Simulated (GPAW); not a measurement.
# HgSe (Fm-3m) in GPAW: tuning use of symmetry

Aim: find the choice of use of symmetry that runs HgSe fastest, at PBE. This setting moves, with any that are tied to it; all else stays.

Program: GPAW 26.7.0. These are calculated values, not measurements. Logs are shortened: lines on timing, memory, paths and dates and some standing lists are left out, and cuts for length are marked. The log counts tension as positive stress, the text compression.

### Step 1. Starting point

It takes space group Fm-3m (No. 225, cubic). The conventional cell has a = 5.809 Å, b = 5.809 Å, c = 5.809 Å, α = 90.00°, β = 90.00°, γ = 90.00°. Hg (site symmetry m-3m) is surrounded by 6 Se at 2.90 Å. Se (site symmetry m-3m) has 6 Hg at 2.90 Å as nearest neighbours.

Measurements of this composition are mostly on another form, of space group No. 216.

### Step 2. With use of symmetry default

Contents of run.py:

```python
from ase import Atoms
from ase.dft.bandgap import bandgap
from ase.io import write
from ase.units import GPa
from gpaw import GPAW, PW

atoms = Atoms(['Hg', 'Se'],
              cell=[[0.0, 2.904612, 2.904612],
                    [2.904612, 0.0, 2.904612],
                    [2.904612, 2.904612, 0.0]],
              scaled_positions=[[0.0, 0.0, 0.0],
                                [0.5, 0.5, 0.5]],
              pbc=True)

calc = GPAW(mode=PW(600),
            xc='PBE',
            kpts={'size': (8, 8, 8), 'gamma': True},
            occupations={'name': 'fermi-dirac', 'width': 0.05},
            nbands=18,
            convergence={'density': 1e-05, 'energy': 1e-05},
            maxiter=100,
            txt='gpaw.txt')
atoms.calc = calc
energy = atoms.get_potential_energy()
forces = atoms.get_forces()
stress = atoms.get_stress()
calc.write('gs.gpw')
write('result.traj', atoms)
print(f'Energy: {energy:.6f} eV')
print('Forces (eV/A):')
print(forces.round(4))
print('Stress (GPa):', (stress / GPa).round(3))
print('Fermi level:', round(calc.get_fermi_level(), 4), 'eV')
print(f'Gap: {bandgap(calc)[0]:.4f} eV, direct: {bandgap(calc, direct=True)[0]:.4f} eV')
```

Potentials or basis: GPAW PAW data sets (gpaw-data 1.2.1), pw.

Command:

```bash
$ OMP_NUM_THREADS=1 python run.py
```

It took 27 s on 1 thread of Arm Neoverse N1, host not shared; peak memory 0.16 GiB.

Results (log left out):

* Free energy: -4.5929 eV
* Pressure: -0.1 GPa
* Band gap on the k mesh: none (metal or under the smearing width)

### Step 3. With use of symmetry off

Edit run.py of step 2 so:

```diff
@@ -20,2 +20,3 @@
             convergence={'density': 1e-05, 'energy': 1e-05},
+            symmetry='off',
             maxiter=100,
```

Potentials or basis: GPAW PAW data sets (gpaw-data 1.2.1), pw.

Command:

```bash
$ OMP_NUM_THREADS=1 python run.py
```

Wall time 7.1 min (1 thread of Arm Neoverse N1, host not shared); peak memory 0.57 GiB.

The run converged. Its results:

- Free energy: -4.5929 eV
- Pressure: -0.1 GPa
- Band gap on the k mesh: none (metal or under the smearing width)

### Step 4. With use of symmetry point_group=False

Edit run.py of step 3 so:

```diff
@@ -20,3 +20,3 @@
             convergence={'density': 1e-05, 'energy': 1e-05},
-            symmetry='off',
+            symmetry={'point_group': False},
             maxiter=100,
```

Command:

```bash
$ OMP_NUM_THREADS=1 python run.py
```

Run time: 3.6 min. Hardware: 1 thread of Arm Neoverse N1, host not shared; peak memory 0.35 GiB.

Results (log left out):

| Item | Value |
| --- | --- |
| Free energy | -4.5929 eV |
| Pressure | -0.1 GPa |
| Band gap on the k mesh | none (metal or under the smearing width) |

### Step 5. With use of symmetry symmorphic=False

Edit run.py of step 4 so:

```diff
@@ -20,3 +20,3 @@
             convergence={'density': 1e-05, 'energy': 1e-05},
-            symmetry={'point_group': False},
+            symmetry={'symmorphic': False},
             maxiter=100,
```

Command:

```bash
$ OMP_NUM_THREADS=1 python run.py
```

It took 27 s on 1 thread of Arm Neoverse N1, host not shared; peak memory 0.16 GiB.

The run converged. Its results:

* Free energy: -4.5929 eV
* Pressure: -0.1 GPa
* Band gap on the k mesh: none (metal or under the smearing width)

### Step 6. With use of symmetry time_reversal=False

Edit run.py of step 5 so:

```diff
@@ -20,3 +20,3 @@
             convergence={'density': 1e-05, 'energy': 1e-05},
-            symmetry={'symmorphic': False},
+            symmetry={'time_reversal': False},
             maxiter=100,
```

Potentials or basis: GPAW PAW data sets (gpaw-data 1.2.1), pw.

Command:

```bash
$ OMP_NUM_THREADS=1 python run.py
```

gpaw.txt:

```text
__  _  _
 | _ |_)|_||  |
 |__||  | ||/\| - 26.7.0

Input parameters:
  mode=PW(ecut=600.0),
  convergence={'density': 1e-05, 'energy': 1e-05},
  kpts=MonkhorstPack(size=(8, 8, 8), gamma=True),
  maxiter=100,
  nbands=18,
  occupations=Occupations(name='fermi-dirac', width=0.05),
  symmetry=Symmetry(time_reversal=False),
  xc=XC(name='PBE')

Diagonalizing LCAO Hamiltonian
Converting LCAO to pw mode

                Se

       Hg

Atoms  # Å, Bohr magnetons
|   | symbol |        x |        y |        z |    initial magnetic moments |
|---|--------|----------|----------|----------|-----------------------------|
| 0 |     Hg | 0.000000 | 0.000000 | 0.000000 | ( 0.0000,  0.0000,  0.0000) |
| 1 |     Se | 2.904612 | 2.904612 | 2.904612 | ( 0.0000,  0.0000,  0.0000) |

Unit cell  # Å
| periodic |        x |        y |        z |  lengths |    angles |
|----------|----------|----------|----------|----------|-----------|
|      yes | 0.000000 | 2.904612 | 2.904612 | 4.107742 | 60.000000 |
|      yes | 2.904612 | 0.000000 | 2.904612 | 4.107742 | 60.000000 |
|      yes | 2.904612 | 2.904612 | 0.000000 | 4.107742 | 60.000000 |

Number of symmetries: 48
Symmetry operations  # r_c * U_cc + t_c -> r_c
|    | kind |            matrix            |
|----|------|------------------------------|
|  0 |  σ   |  1, 0, 0,  1, 0,-1,  1,-1, 0 |
|  1 |  C2  |  1, 0, 0,  1,-1, 0,  1, 0,-1 |
|  2 |  E   |  1, 0, 0,  0, 1, 0,  0, 0, 1 |
|  3 |  σ   |  1, 0, 0,  0, 0, 1,  0, 1, 0 |
|  4 |  C4  |  1, 0,-1,  1, 0, 0,  1,-1, 0 |
|  5 |  S6  |  1, 0,-1,  1,-1, 0,  1, 0, 0 |
|  6 |  σ   |  1, 0,-1,  0, 1,-1,  0, 0,-1 |
|  7 |  C3  |  1, 0,-1,  0, 0,-1,  0, 1,-1 |
|  8 |  S6  |  1,-1, 0,  1, 0, 0,  1, 0,-1 |
|  9 |  C4  |  1,-1, 0,  1, 0,-1,  1, 0, 0 |
| 10 |  C3  |  1,-1, 0,  0,-1, 1,  0,-1, 0 |
| 11 |  σ   |  1,-1, 0,  0,-1, 0,  0,-1, 1 |
| 12 |  σ   |  0, 1, 0,  1, 0, 0,  0, 0, 1 |
| 13 |  C4  |  0, 1, 0,  0, 1,-1, -1, 1, 0 |
| 14 |  C3  |  0, 1, 0,  0, 0, 1,  1, 0, 0 |
| 15 |  S6  |  0, 1, 0, -1, 1, 0,  0, 1,-1 |
| 16 |  C2  |  0, 1,-1,  1, 0,-1,  0, 0,-1 |
| 17 |  σ   |  0, 1,-1,  0, 1, 0, -1, 1, 0 |
| 18 |  S4  |  0, 1,-1,  0, 0,-1,  1, 0,-1 |
| 19 |  C4  |  0, 1,-1, -1, 1, 0,  0, 1, 0 |
| 20 |  C3  |  0, 0, 1,  1, 0, 0,  0, 1, 0 |
| 21 |  σ   |  0, 0, 1,  0, 1, 0,  1, 0, 0 |
| 22 |  S6  |  0, 0, 1,  0,-1, 1, -1, 0, 1 |
| 23 |  C4  |  0, 0, 1, -1, 0, 1,  0,-1, 1 |
| 24 |  S4  |  0, 0,-1,  1, 0,-1,  0, 1,-1 |
| 25 |  C3  |  0, 0,-1,  0, 1,-1,  1, 0,-1 |
| 26 |  C2  |  0, 0,-1,  0,-1, 0, -1, 0, 0 |
| 27 |  S6  |  0, 0,-1, -1, 0, 0,  0,-1, 0 |
| 28 |  S4  |  0,-1, 1,  1,-1, 0,  0,-1, 0 |
| 29 |  C4  |  0,-1, 1,  0, 0, 1, -1, 0, 1 |
| 30 |  C2  |  0,-1, 1,  0,-1, 0,  1,-1, 0 |
| 31 |  σ   |  0,-1, 1, -1, 0, 1,  0, 0, 1 |
| 32 |  C3  |  0,-1, 0,  1,-1, 0,  0,-1, 1 |
| 33 |  S6  |  0,-1, 0,  0, 0,-1, -1, 0, 0 |
| 34 |  S4  |  0,-1, 0,  0,-1, 1,  1,-1, 0 |
| 35 |  C2  |  0,-1, 0, -1, 0, 0,  0, 0,-1 |
| 36 |  C2  | -1, 1, 0,  0, 1, 0,  0, 1,-1 |
| 37 |  S6  | -1, 1, 0,  0, 1,-1,  0, 1, 0 |
| 38 |  S4  | -1, 1, 0, -1, 0, 1, -1, 0, 0 |
| 39 |  C3  | -1, 1, 0, -1, 0, 0, -1, 0, 1 |
| 40 |  S6  | -1, 0, 1,  0, 0, 1,  0,-1, 1 |
| 41 |  C2  | -1, 0, 1,  0,-1, 1,  0, 0, 1 |
| 42 |  C3  | -1, 0, 1, -1, 1, 0, -1, 0, 0 |
| 43 |  S4  | -1, 0, 1, -1, 0, 0, -1, 1, 0 |
| 44 |  C2  | -1, 0, 0,  0, 0,-1,  0,-1, 0 |
| 45 |  i   | -1, 0, 0,  0,-1, 0,  0, 0,-1 |
| 46 |  σ   | -1, 0, 0, -1, 1, 0, -1, 0, 1 |
| 47 |  C2  | -1, 0, 0, -1, 0, 1, -1, 1, 0 |

BZ-sampling:
  Number of BZ points: 512
  Number of IBZ points: 29

  Monkhorst-Pack size: [8, 8, 8]
  Monkhorst-Pack shift: [0.0625, 0.0625, 0.0625]

K-points  # in reciprocal-cell coordinates
|     |                                coordinates |     weight |
|-----|--------------------------------------------|------------|
|   0 | (  0.00000000,   0.00000000,   0.00000000) | 0.00195312 |
|   1 | (  0.12500000,   0.12500000,   0.00000000) | 0.01171875 |
|   2 | (  0.12500000,   0.12500000,   0.12500000) | 0.01562500 |
|   3 | (  0.25000000,   0.12500000,   0.12500000) | 0.02343750 |
|   4 | (  0.25000000,   0.25000000,   0.00000000) | 0.01171875 |
|   5 | (  0.25000000,   0.25000000,   0.12500000) | 0.04687500 |
|   6 | (  0.25000000,   0.25000000,   0.25000000) | 0.01562500 |
|   7 | (  0.37500000,   0.25000000,  -0.37500000) | 0.04687500 |
|   8 | (  0.37500000,   0.25000000,   0.12500000) | 0.04687500 |
|   9 | (  0.37500000,   0.25000000,   0.25000000) | 0.04687500 |
| ... |                                            |            |
|  28 | (  0.50000000,   0.50000000,   0.50000000) | 0.00781250 |

Plane wave coefficients: 1660
Cutoff: 600.0 eV

Spin-components: 1 (collinear spins)
Bands:           18
Projectors:      11
Spin-degeneracy: 2
Datatype:        complex128

Parallelization:
  kpt:    1
  domain: 1
  band:   1

Density:
  Valence electrons: 24.0
  Components: 1
  Grid points: [24 24 24]
  Charge: 0.0  # |e|

Potential:
  Grid points: [24 24 24]

species:
  Hg:
    name:    Mercury
    Z:       80.0
    valence: 18
    core:    62
    charge:  0.0  # [|e|]
    compensation charges:
      type: gauss
      rc: 0.41  # [Å]
      lmax: 2
    cutoffs:
      filter: 2.17  # [Å]
      core: 2.06  # [Å]
    projectors
    | kind |    occ | energy [eV] | rcut [Å] |
    |------|--------|-------------|----------|
    |   6s |  2.000 |      -6.783 |    1.307 |
    |   5p |  6.000 |     -66.572 |    1.291 |
    |   6p |  0.000 |      -1.056 |    1.291 |
    |   5d | 10.000 |      -9.891 |    1.302 |
    |    s |        |      20.429 |    1.307 |
    |    d |        |      17.320 |    1.302 |

    Using partial waves for Hg as LCAO basis

  Se:
    name:    Selenium
    Z:       34.0
    valence: 6
    core:    28
    charge:  0.0  # [|e|]
    compensation charges:
      type: gauss
      rc: 0.27  # [Å]
      lmax: 2
    cutoffs:
      filter: 1.77  # [Å]
      core: 2.67  # [Å]
    projectors
    | kind |    occ | energy [eV] | rcut [Å] |
    |------|--------|-------------|----------|
    |   4s |  2.000 |     -17.277 |    0.847 |
    |   4p |  4.000 |      -6.512 |    1.005 |
    |    s |        |       9.935 |    0.847 |
    |    p |        |      20.699 |    1.005 |
    |    d |        |       0.000 |    0.847 |

    Using partial waves for Se as LCAO basis

Reference energy: -599259.310858  # eV

eigensolver:
  PPCG
  Converge bands: occupied
  niter=2

density mixing:
  MSR1-Mixer
  Pratt-step length: 0.05
  Maximum mixing coefficient: 0.75
  Old densities: 10
  SVD Regularization: 0.005
  Good broyden scale: 1.0
  Trust region scale: 1.0
  Backstep threshold: 4.0
  History deletion threshold: 6.0
  Fourier metric: weight=20.0, sigma=0.015

occupation numbers:
  Fermi-Dirac:
    width: 0.0500  # eV

poisson solver:
  ecut: 4800.0  # eV

xc functional:
  name: PBE with 2 nearest neighbor stencil

convergence criteria:
- Maximum integral of absolute [dens]ity change: 1e-05 electrons / valence electron
- Maximum [total energy] change in last 3 cyles: 1e-05 eV / valence electron
- Maximum integral of absolute [eigenst]ate change: 4e-08 eV^2 / valence electron
maximum number of iterations: 100

SCF iterations
|iter     | |      energy | eigst |  dens |
|---------|-|-------------|-------|-------|
|iter:   1| |   -4.787105 | -0.27 |       |
|iter:   2| |   -4.722345 | -2.37 | -1.36 |
|iter:   3| |   -4.567361 | -1.94 | -1.40 |
|iter:   4| |   -4.582566 | -2.82 | -1.92 |
|iter:   5| |   -4.587436 | -3.18 | -2.32 |
|iter:   6| |   -4.587661 | -4.78 | -3.39 |
|iter:   7| |   -4.587707 | -5.21 | -3.82 |
|iter:   8| |   -4.587707c| -7.09 | -4.39 |
|iter:   9| |   -4.587707c| -8.00c| -5.04c|

Converged in 9 steps
Energy contributions relative to reference atoms: (reference = -599259.310858)

Energy contributions:
  Kinetic:          26.372228
  Coulomb:         -21.638005
  Zero:             -2.215692
  External:          0.000000
  Xc:               -7.101021
  Entropy:          -0.010433
  Spinorbit:         0.000000
  ----------------------------
  Free energy:      -4.592924
  Extrapolated:     -4.587707

dipole moment: (-19.929459, -19.929459, -19.929459)  # |e|*Ang

Fermi level: 5.722
Eigenvalues  # (at kpt = [0.000, 0.000, 0.000])
| band index |      eig [eV] | occ [0-2] |
|------------|---------------|-----------|
|          0 |       -57.205 |     2.000 |
|        ... |               |           |
|          5 |        -0.796 |     2.000 |
|          6 |        -0.777 |     2.000 |
|          7 |        -0.777 |     2.000 |
|          8 |        -0.777 |     2.000 |
|          9 |         4.371 |     2.000 |
|         10 |         4.685 |     2.000 |
|         11 |         4.685 |     2.000 |
|         12 |         4.685 |     2.000 |
|         13 |        14.822 |     0.000 |
|         14 |        14.822 |     0.000 |
|         15 |        14.822 |     0.000 |
|         16 |        15.288 |     0.000 |
|         17 |        15.288 |     0.000 |

No gap
No difference between direct/indirect transitions

Forces  # eV/Ang
|        x |        y |        z |
|----------|----------|----------|
| -0.00000 |  0.00000 |  0.00000 |  # Hg   0
|  0.00000 | -0.00000 | -0.00000 |  # Se   1

Stress tensor  # eV/Ang^3
|        x |         y |         z |
|----------|-----------|-----------|
| 0.000869 |  0.000000 |  0.000000 |
| 0.000000 |  0.000869 | -0.000000 |
| 0.000000 | -0.000000 |  0.000869 |

# Writing to gs.gpw (mode='')
```

It took 27 s on 1 thread of Arm Neoverse N1, host not shared; peak memory 0.16 GiB.

Results:

* Free energy: -4.5929 eV
* Pressure: -0.1 GPa
* Band gap on the k mesh: none (metal or under the smearing width)

### Step 7. Summary

```csv
use of symmetry,energy less the last converged row (meV/atom),SCF cycles,wall time (s),peak memory (GiB)
default,0.00,9,27,0.16
off,0.00,9,430,0.57
point_group=False,0.00,9,220,0.35
symmorphic=False,0.00,9,27,0.16
time_reversal=False,0.00,9,27,0.16
```

Fastest here: time_reversal=False (27 s), level within noise with default, symmorphic=False; slowest of those that converged: off (430 s). These are single runs, one after another on one machine, so differences under about a fifth mean little.
